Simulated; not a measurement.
# NiSe (Sederholmite) (P6_3/mmc): further runs

One crystal, NiSe (Sederholmite), is run at these levels: LDA, PBE; tasks: band structure.

All numbers are computed with an electronic-structure code; they aren't measurements. Logs are shortened: lines on timing, memory, paths and dates and some standing lists are left out, and cuts for length are marked.

**1. The structure**

It takes space group P6_3/mmc (No. 194, hexagonal). Conventional cell: a = 3.661 Å, b = 3.661 Å, c = 5.356 Å, α = 90.00°, β = 90.00°, γ = 120.00°. Se (site symmetry -6m2) has 6 Ni at 2.50 Å as nearest neighbours. Ni (site symmetry -3m) is surrounded by 6 Se at 2.50 Å and 2 Ni at 2.68 Å.

**2. Band structure, LDA, collinear spin, ferromagnetic start**

File input.yaml:

```yaml
crystal:
  lattice:
    - [3.6613, 0.0, 0.0]
    - [-1.83065, 3.1707788109, 0.0]
    - [0.0, 0.0, 5.3562]
  atoms:
    - { symbol: Se, position: [0.6666666667, 0.3333333333, 0.75] }
    - { symbol: Se, position: [0.3333333333, 0.6666666667, 0.25] }
    - { symbol: Ni, position: [0.0, 0.0, 0.5], spin: 1.0 }
    - { symbol: Ni, position: [0.0, 0.0, 0.0], spin: 1.0 }
hamiltonian:
  xc: lda
  pseudopotentials: { kind: paw }
magnetization:
  spin_polarized: true
kpoints:
  mp_grid: { grid: [8, 8, 5] }
  band_path:
    path:
      - [[0.0, 0.0, 0.0], [0.5, 0.0, 0.0], [0.3333333333, 0.3333333333, 0.0], [0.0, 0.0, 0.0], [0.0, 0.0, 0.5], [0.5, 0.0, 0.5], [0.3333333333, 0.3333333333, 0.5], [0.0, 0.0, 0.5]]
      - [[0.5, 0.0, 0.5], [0.5, 0.0, 0.0]]
      - [[0.3333333333, 0.3333333333, 0.0], [0.3333333333, 0.3333333333, 0.5]]
    npoints: 14
scf:
  occupations: { method: fermi_dirac, width: 0.05 }
  n_extra_bands: 10
output:
  forces: true
  stress: true
  eigenvalues: true
  fatbands: true
```

Potentials or basis: built-in PAW.

Launch:

```bash
$ dft run input.yaml --threads 2 --pin off --max-ram 5632MiB --backend cpu --events-out ev --progress --plain --runs-dir out
```

The log of the run:

```text
Warning: RAYON_NUM_THREADS=2 ignored (pool sized by the plan → 2); use --threads N
scf.n_extra_bands = 10 over 34 filled bands (N_el = 68.0): the run solves 44 bands
Engine: dft, x86_64-unknown-linux-gnu
Pseudopotentials: kind: paw
Pseudopotential: Se, paw, valence charge 16, recommended cutoff 420 eV (normal), Se.paw
Pseudopotential: Ni, paw, valence charge 18, recommended cutoff 420 eV (normal), Ni.paw
Functional definition: SPW92
  exchange = slater_x
  correlation = pw_c
Crystal: 4 atoms, lattice volume = 62.181 Å³
Basis set: ecut = 420 eV, 1193 PW (Γ)
Bands: 44, of which v1, the nominal top of the filled ones, is band 34 counted from 1 (33 counted from 0)
Symmetry: 24 space group operations
Space group: P63/mmc (ITA 194), of the structure as read, at distance tolerance 4.0e-5 Å
Magnetic group: BNS 194.263 (UNI 1493), of the structure as read, at distance tolerance 4.0e-5 Å
k-points: 30 of 320
Non-local potential: Se, projectors of the file, l = 0: 2, l = 1: 2, l = 2: 3, l = 3: 1
Non-local potential: Ni, projectors of the file, l = 0: 3, l = 1: 2, l = 2: 3, l = 3: 1
PAW form: soft (Blöchl's): semilocal exchange-correlation on the pseudo side does not see the compensation charge
PAW frozen core: Se, regenerated for the run's functional, and the local potential with it (the file was generated under x = pbe(κ = 0.804, μ = 0.2195149727645171), c = pbe(β = 0.06672455060314922))
PAW frozen core: Ni, regenerated for the run's functional, and the local potential with it (the file was generated under x = pbe(κ = 0.804, μ = 0.2195149727645171), c = pbe(β = 0.06672455060314922))
PAW one-centre angular grid: Se, 590 points (default); XC on 64 Gauss nodes
PAW one-centre angular grid: Ni, 590 points (default); XC on 64 Gauss nodes
Initial density: superposition of atomic densities (chi_scale 0.1, normalization cell)
Starting moments: Σ|m| = 2 μB on 2 of 4 sites
Initial wavefunctions: pseudopotential atomic-orbital guess
Functional: x = slater, c = lda
iter 1 solved again at ethr=1.08e-3 eV; its pass at ethr=3.10e-3 eV (dr2=7.38e-1 eV) is discarded
SCF iter   1: F=—  HF=-22310.604633 eV  |F-HF|=—  |Δ(HF+E_count)|=         —  Δρ=8.47e-2 (↑6.17e-2 ↓8.47e-2)  dr2=7.41e-1  dr2_m=2.88e0  M=0.260 μB ∫|m|=0.299 μB  β_m=0.30  ethr=1.08e-3  ⟨swp⟩=1.2  Hψ=12207  notcnv=0
Mixer restart at iter 1: flushing history
preconditioner: auto → Kerker (q_TF=auto, 2.769 Å⁻¹)  [metal: Δε(μ)=0.011 eV  Ē_g=9.996 eV  σ=0.050 eV  W_gap=0.05  n_scr=22 (ndim 8)  ℏωp=26.6 eV  f_vac=0.000  D(μ)=3.11/eV (n_scr^D=22)]
spin=Collinear: Kerker preconditioning applied to the charge; magnetization (m = ρ↑ − ρ↓) channel mixes plain (no charge-response kernel on spin).
SCF iter   2: F=—  HF=-22312.046371 eV  |F-HF|=—  |Δ(HF+E_count)|=    1.44e0  Δρ=7.13e-2 (↑4.17e-2 ↓7.13e-2)  dr2=9.57e-1  dr2_m=1.72e0  M=0.159 μB ∫|m|=0.194 μB  β_m=0.63  ethr=1.08e-3  ⟨swp⟩=2.0  Hψ=3236  notcnv=0
SCF iter   3: F=—  HF=-22314.558895 eV  |F-HF|=—  |Δ(HF+E_count)|=    2.51e0  Δρ=2.39e-2 (↑2.04e-2 ↓2.39e-2)  dr2=4.51e-1  dr2_m=3.43e-3  M=-0.004 μB ∫|m|=0.009 μB  β_m=0.56  ethr=1.08e-3  ⟨swp⟩=3.5  Hψ=5974  notcnv=0  defer=76
SCF iter   4: F=—  HF=-22314.374601 eV  |F-HF|=—  |Δ(HF+E_count)|=   1.84e-1  Δρ=1.16e-2 (↑1.16e-2 ↓9.07e-3)  dr2=3.60e-1  dr2_m=1.15e-3  M=-0.002 μB ∫|m|=0.003 μB  β_m=0.55  ethr=6.63e-4  ⟨swp⟩=3.0  Hψ=5641  notcnv=0  defer=154
SCF iter   5: F=—  HF=-22314.320675 eV  |F-HF|=—  |Δ(HF+E_count)|=   5.39e-2  Δρ=3.62e-3 (↑2.70e-3 ↓3.62e-3)  dr2=4.62e-2  dr2_m=7.32e-4  M=0.003 μB ∫|m|=0.007 μB  β_m=0.77  ethr=5.29e-4  ⟨swp⟩=2.0  Hψ=3122  notcnv=0  defer=154
SCF iter   6: F=—  HF=-22314.313950 eV  |F-HF|=—  |Δ(HF+E_count)|=   6.73e-3  Δρ=3.33e-3 (↑2.27e-3 ↓3.33e-3)  dr2=1.06e-2  dr2_m=2.26e-4  M=-0.003 μB ∫|m|=0.004 μB  β_m=0.89  ethr=6.80e-5  ⟨swp⟩=2.0  Hψ=3829  notcnv=0  defer=148
SCF iter   7: F=—  HF=-22314.314475 eV  |F-HF|=—  |Δ(HF+E_count)|=   5.25e-4  Δρ=7.68e-4 (↑4.98e-4 ↓7.68e-4)  dr2=6.87e-4  dr2_m=1.03e-4  M=-0.001 μB ∫|m|=0.001 μB  β_m=0.94  ethr=1.55e-5  ⟨swp⟩=2.0  Hψ=3536  notcnv=0  defer=148
SCF iter   8: F=—  HF=-22314.314529 eV  |F-HF|=—  |Δ(HF+E_count)|=   5.45e-5  Δρ=3.84e-4 (↑3.84e-4 ↓2.27e-4)  dr2=3.41e-4  dr2_m=5.64e-6  M=-0.000 μB ∫|m|=0.000 μB  β_m=0.85  ethr=1.01e-6  ⟨swp⟩=2.0  Hψ=4203  notcnv=0  defer=148
SCF iter   9: F=—  HF=-22314.314452 eV  |F-HF|=—  |Δ(HF+E_count)|=   7.66e-5  Δρ=7.92e-5 (↑5.74e-5 ↓7.92e-5)  dr2=1.34e-5  dr2_m=1.29e-7  M=0.000 μB ∫|m|=0.000 μB  β_m=0.87  ethr=5.01e-7  ⟨swp⟩=2.0  Hψ=3336  notcnv=0  defer=148
SCF iter  10: F=—  HF=-22314.314451 eV  |F-HF|=—  |Δ(HF+E_count)|=   1.65e-6  Δρ=4.36e-5 (↑4.36e-5 ↓4.04e-5)  dr2=3.65e-6  dr2_m=2.35e-9  M=0.000 μB ∫|m|=0.000 μB  β_m=0.94  ethr=1.97e-8  ⟨swp⟩=2.1  Hψ=3533  notcnv=0  defer=148
SCF iter  11: F=—  HF=-22314.314451 eV  |F-HF|=—  |Δ(HF+E_count)|=   2.17e-7  Δρ=2.32e-5 (↑2.32e-5 ↓1.96e-5)  dr2=9.17e-7  dr2_m=2.00e-9  M=0.000 μB ∫|m|=0.000 μB  β_m=0.97  ethr=5.36e-9  ⟨swp⟩=1.1  Hψ=2650  notcnv=0  defer=148
SCF iter  12: F=—  HF=-22314.314451 eV  |F-HF|=—  |Δ(HF+E_count)|=   6.59e-8  Δρ=1.20e-6 (↑8.33e-7 ↓1.20e-6)  dr2=1.82e-9  dr2_m=8.09e-11  M=0.000 μB ∫|m|=0.000 μB  β_m=0.98  ethr=1.35e-9  ⟨swp⟩=2.0  Hψ=3121  notcnv=0  defer=148
SCF iter  13: F=-22314.314451 eV  HF=-22314.314451 eV  |F-HF|=1.47e-9  |Δ(HF+E_count)|=  4.00e-11  Δρ=9.49e-7 (↑9.09e-7 ↓9.49e-7)  dr2=1.43e-9  dr2_m=3.36e-13  M=-0.000 μB ∫|m|=0.000 μB  ethr=2.68e-12  ⟨swp⟩=6.5  Hψ=10330  notcnv=0
SCF 1 converged in 13 iterations: F = -22314.314451 eV  dr2 = 1.43e-9
WARN: the starting moments were not kept: the SCF closed with an absolute magnetisation of 3.3e-7 μB, where they sum to 2 μB in size (2 sites). That is at most 0.1 of that sum. Measured as dr2_m measures the in/out step, that magnetisation stands 1.3e-13 eV from none, at or under the dr2_threshold of 1.0e-7 eV: it is no larger than a step whose dr2_m would equal this threshold. The system may hold no moment; this SCF shows only that its start led to no more than that. To try another start: raise the starting moments (crystal.atoms[].spin, magnetization.per_species, magnetization.initial_magnetization, or on a non-collinear deck that types none of these the spinor_matrix: blocks that start its atoms; where the total moment is fixed, keep their sum and leave initial_magnetization as it is; typed ones take the place of any that the run laid by itself, positive ones on a crystal's lanthanoids without a Hubbard term where scf.initial_density.shell_occupations: [] is typed) or, if the notice of its spin-set hold's release reads "site moments contracting" or "site moments show no strong build", lengthen the hold (scf.mixing.spin_hold: { on: { confirm: 4 } }). Each may lead to a state that holds a moment. A second SCF, from the converged charge density, with the starting moments and any scf.initial_density.shell_occupations laid on it anew, would have followed, and was not run: the deck does not ask for one (magnetization.retry_lost_moments is false, the default). To let it run, set magnetization.retry_lost_moments: true and run the deck again, where that key's refused combinations let it; where memory then withholds it, that run's warning says so.
NSCF: frozen V_eff on 129 k-points
SCF converged after 13 iterations
Magnetization: -0.0000 μB (34.0000 up, 34.0000 down)
Absolute magnetization: 0.0000 μB (∫|ρ↑−ρ↓|, with the PAW one-centre terms)
Spin contamination: 0.0000 ħ² per cell (⟨S²⟩ above its minimum at these occupations)
Per-site moments (μB) at R_I (Å): [(8.994368459819149e-9, 1.0321923353905347), (8.994368271219904e-9, 1.0321923353905347), (-1.422227713053923e-7, 1.0321923353905347), (-1.422227711434478e-7, 1.0321923353905347)]
Free energy (F): -22314.314451 eV
Harris-Foulkes:  -22314.314451 eV  (|F-HF|=1.47e-9)
Internal energy: -22314.295234 eV  (E = F + TS)
E sigma→0 (E₀):  -22314.304843 eV
Entropy (-TS):   -0.019217 eV (-4.804 meV/atom)
Fermi energy:    13.671616 eV
--- Per-component energies (eV) ---
  E_band       = -1344.229235
  E_kinetic    = 806.341244
  E_local      = -12163.150387  (includes V_loc(G=0)·N_el)
  E_nonlocal   = 116.295570
  E_hartree    = 5480.165440
  E_xc         = -375.064929
  E_vxc        = -414.344506  (∫ρ·V_xc dr)
  E_paw        = -6794.093823  (= ΣΔE_a)
  E_vpaw       = -649.705896  (= ΣTr[D̂ρ^β])
  E_aug_tail   = -0.000313  (compensation charges beyond the density's cutoff)
  E_ewald      = -9390.091001
  E_core_change = 5.302965  (= ΣΔE_core)
  E_smearing   = -0.019217  (= −TS)
  E_closure    = 0.000000  (closes the sum)
  Σ components = -22314.314451   (vs F -22314.314451, Δ=0.00e0)
--- Forces (eV/Å), atoms counted from 1 ---
  atom   1  Se    -0.00000000    -0.00000000     0.00000000
  atom   2  Se    -0.00000000     0.00000000     0.00000000
  atom   3  Ni    -0.00000000     0.00000000     0.00000000
  atom   4  Ni     0.00000000    -0.00000000     0.00000000
  max |Σ_I F_I| component: 2.78e-17 eV/Å
--- Stress (GPa, compression-positive) ---
       -8.721691       0.000000      -0.000000
        0.000000      -8.721691      -0.000000
       -0.000000      -0.000000     -12.447623
  P = ⅓ Tr σ = -9.9637 GPa (-99.637 kbar)
--- Band table (eV; the first three rows and the last of 60) ---
  k-point 0 ↑: bands = ["-88.6308", "-88.6264", "-49.4962", "-49.4856", "-49.4856", "-49.4806", "-49.4806", "-49.4418", "-34.9899", "-34.9899", "-34.9897", "-34.9897", "-34.9879", "-34.9879", "-34.9854", "-34.9854", "-34.9831", "-34.9828", "-1.9229", "0.3178", "6.4852", "9.2379", "9.2379", "10.7943", "11.4286", "11.4286", "11.6354", "11.6354", "12.3959", "12.3959", "12.4256", "12.4256", "13.4506", "13.6748", "15.2060", "15.2060", "16.6496", "16.8278", "20.0988", "20.0988", "23.3843", "23.3843", "24.1059", "24.4129"]
  k-point 1 ↑: bands = ["-88.6304", "-88.6268", "-49.4910", "-49.4851", "-49.4851", "-49.4810", "-49.4810", "-49.4470", "-34.9899", "-34.9899", "-34.9898", "-34.9898", "-34.9876", "-34.9876", "-34.9856", "-34.9856", "-34.9830", "-34.9829", "-1.7704", "-0.0041", "7.0599", "9.3652", "9.3652", "10.8141", "11.0742", "11.0742", "11.5005", "11.5005", "12.1812", "12.1812", "12.7509", "13.1389", "13.1617", "13.1617", "15.0839", "15.0839", "17.0429", "17.6334", "20.0972", "20.0972", "22.1132", "22.1132", "23.4769", "23.4981"]
  k-point 2 ↑: bands = ["-88.6293", "-88.6279", "-49.4839", "-49.4839", "-49.4823", "-49.4823", "-49.4775", "-49.4607", "-34.9899", "-34.9899", "-34.9899", "-34.9899", "-34.9870", "-34.9870", "-34.9862", "-34.9862", "-34.9830", "-34.9829", "-1.3324", "-0.6817", "8.4584", "9.7382", "9.7382", "10.0948", "10.3288", "10.3288", "11.6957", "11.6957", "11.9525", "11.9525", "12.0549", "12.5103", "14.0212", "14.0212", "14.6937", "14.6937", "17.8963", "18.3851", "20.2826", "20.2826", "20.9262", "20.9262", "22.2758", "22.4746"]
  k-point 29 ↓: bands = ["-88.6292", "-88.6279", "-49.4851", "-49.4847", "-49.4835", "-49.4831", "-49.4773", "-49.4605", "-34.9895", "-34.9893", "-34.9891", "-34.9890", "-34.9874", "-34.9871", "-34.9870", "-34.9863", "-34.9822", "-34.9821", "0.0710", "0.1397", "7.0989", "7.4617", "8.0600", "8.6051", "10.0258", "10.0517", "11.7333", "11.9262", "11.9707", "12.1291", "12.2297", "12.2940", "12.5355", "12.7251", "14.7337", "15.1274", "18.4393", "19.3961", "19.7186", "20.5593", "21.8898", "22.6721", "23.8731", "24.0347"]
```

It took 6.1 s on 2 threads of AMD EPYC 9R45 (Zen 5), shared host; peak memory 0.58 GiB.

Results:

* Free energy: -22314.3145 eV
* Pressure: -10.0 GPa
* Band gap on the k mesh: none (metal or under the smearing width)
* Net moment: 0.00 μB per cell
* Absolute moment: 0.00 μB per cell

Stress tensor (GPa, compression positive):
```
 -8.72   0.00   0.00
  0.00  -8.72   0.00
  0.00   0.00 -12.45
```

Levels at the corners of the path, in eV from the Fermi level:
Spin up:
| point | band 32 | band 33 | band 34 | band 35 | band 36 | band 37 |
| --- | --- | --- | --- | --- | --- | --- |
| Γ | -1.25 | -0.22 | 0.00 | 1.53 | 1.53 | 2.98 |
| M | -1.25 | -1.20 | -0.92 | 0.62 | 1.76 | 4.26 |
| K | -1.31 | -0.71 | -0.71 | -0.30 | -0.30 | 2.66 |
| Γ | -1.25 | -0.22 | 0.00 | 1.53 | 1.53 | 2.98 |
| A | -1.45 | 0.72 | 0.72 | 0.72 | 0.72 | 4.60 |
| L | -1.46 | -0.27 | -0.27 | 0.32 | 0.32 | 3.47 |
| H | -1.35 | -1.12 | -1.12 | 1.55 | 1.55 | 5.53 |
| A | -1.45 | 0.72 | 0.72 | 0.72 | 0.72 | 4.60 |
| L | -1.46 | -0.27 | -0.27 | 0.32 | 0.32 | 3.47 |
| M | -1.25 | -1.20 | -0.92 | 0.62 | 1.76 | 4.26 |
| K | -1.31 | -0.71 | -0.71 | -0.30 | -0.30 | 2.66 |
| H | -1.35 | -1.12 | -1.12 | 1.55 | 1.55 | 5.53 |
Spin down:
| point | band 32 | band 33 | band 34 | band 35 | band 36 | band 37 |
| --- | --- | --- | --- | --- | --- | --- |
| Γ | -1.25 | -0.22 | 0.00 | 1.53 | 1.53 | 2.98 |
| M | -1.25 | -1.20 | -0.92 | 0.62 | 1.76 | 4.26 |
| K | -1.31 | -0.71 | -0.71 | -0.30 | -0.30 | 2.66 |
| Γ | -1.25 | -0.22 | 0.00 | 1.53 | 1.53 | 2.98 |
| A | -1.45 | 0.72 | 0.72 | 0.72 | 0.72 | 4.60 |
| L | -1.46 | -0.27 | -0.27 | 0.32 | 0.32 | 3.47 |
| H | -1.35 | -1.12 | -1.12 | 1.55 | 1.55 | 5.53 |
| A | -1.45 | 0.72 | 0.72 | 0.72 | 0.72 | 4.60 |
| L | -1.46 | -0.27 | -0.27 | 0.32 | 0.32 | 3.47 |
| M | -1.25 | -1.20 | -0.92 | 0.62 | 1.76 | 4.26 |
| K | -1.31 | -0.71 | -0.71 | -0.30 | -0.30 | 2.66 |
| H | -1.35 | -1.12 | -1.12 | 1.55 | 1.55 | 5.53 |

Caveat: the PAW data sets come from PBE, with cores solved anew for the run's functional, which leaves a small shift of forces and pressure; the starting moments weren't kept.

(Continued in part 2 of 2.)
